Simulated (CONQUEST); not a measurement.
NbRh:

```xyz
12
Lattice="2.8586 0.0000 0.0000 0.0000 4.8400 0.0000 0.0000 0.0000 13.7348" Properties=species:S:1:pos:R:3 pbc="T T T"
Rh    1.4293    0.8258    1.1370
Rh    1.4293    4.0141   12.5977
Rh    1.4293    0.8258    5.7303
Rh    1.4293    4.0141    8.0044
Rh    1.4293    2.2573   10.3011
Rh    1.4293    2.5827    3.4337
Nb    0.0000    3.2379    1.1607
Nb    0.0000    1.6021   12.5741
Nb    0.0000    3.2379    5.7067
Nb    0.0000    1.6021    8.0281
Nb    0.0000    4.6171   10.3011
Nb    0.0000    0.2229    3.4337
```

The cell comes from a database or a generator and needn't be the stable form of this composition.

```yaml
Program: CONQUEST 1.3
Task: single point
Functional: PBE
Potentials_or_basis: PseudoDojo NC PBE, DZP, grid cutoff 120 Ha
k_mesh: 7 × 4 × 2
Occupations: fermi-dirac, width 0.05 eV
Spin: no spin polarisation
```

On this cell: pressure 3.1 GPa; largest force 0.135 eV/Å; band gap on the k mesh none (metal or under the smearing width).

The same run follows on a disturbed copy (atoms moved at random, drawn with an rms of 0.05 Å):

```
Rh Nb
1.0
     2.85862    0.00000    0.00000
     0.00000    4.83995    0.00000
     0.00000    0.00000   13.73477
Rh Nb
6 6
Cartesian
  1.4738 0.8242 1.1307
  1.4047 4.0131 12.5607
  1.4494 0.8670 5.7730
  1.4588 3.9718 8.0013
  1.4429 2.2966 10.2820
  1.4355 2.5917 3.4304
  2.8333 3.1886 1.1839
  0.0149 1.6325 12.5980
  2.8582 3.2650 5.7743
  0.0287 1.5847 8.0025
  0.0271 4.6645 10.2885
  0.0038 0.2195 3.4449
```

What does the disturbed cell give?

The energy (extrapolated to zero smearing) moves by +9.6 meV/atom; pressure 3.3 GPa; largest force 0.836 eV/Å; band gap on the k mesh none (metal or under the smearing width).

Forces on the atoms (eV/Å):
```
Rh  -0.249 -0.351  0.001
Rh   0.153  0.184  0.473
Rh  -0.032 -0.230 -0.516
Rh  -0.057  0.360  0.211
Rh   0.046 -0.366  0.149
Rh  -0.067 -0.001  0.449
Nb   0.169  0.651 -0.120
Nb  -0.016 -0.245 -0.505
Nb   0.071  0.113 -0.825
Nb  -0.010 -0.151  0.566
Nb  -0.068  0.087  0.082
Nb   0.066 -0.068  0.046
```

Stress tensor (GPa, compression positive):
```
 2.89 -0.02 -0.08
-0.02  3.37  0.09
-0.08  0.09  3.64
```

Caveats: the basis of atomic orbitals isn't converged, which shifts pressures, moduli and gaps.

Cost: of two timed runs behind this (PBE single point), the shorter took 3.7 min of wall time and the longer 3.9 min, on one thread of AMD EPYC 9R45 (Zen 5). Launch command: `OMP_NUM_THREADS=1 Conquest`. The hosts were shared, so the times are rough.
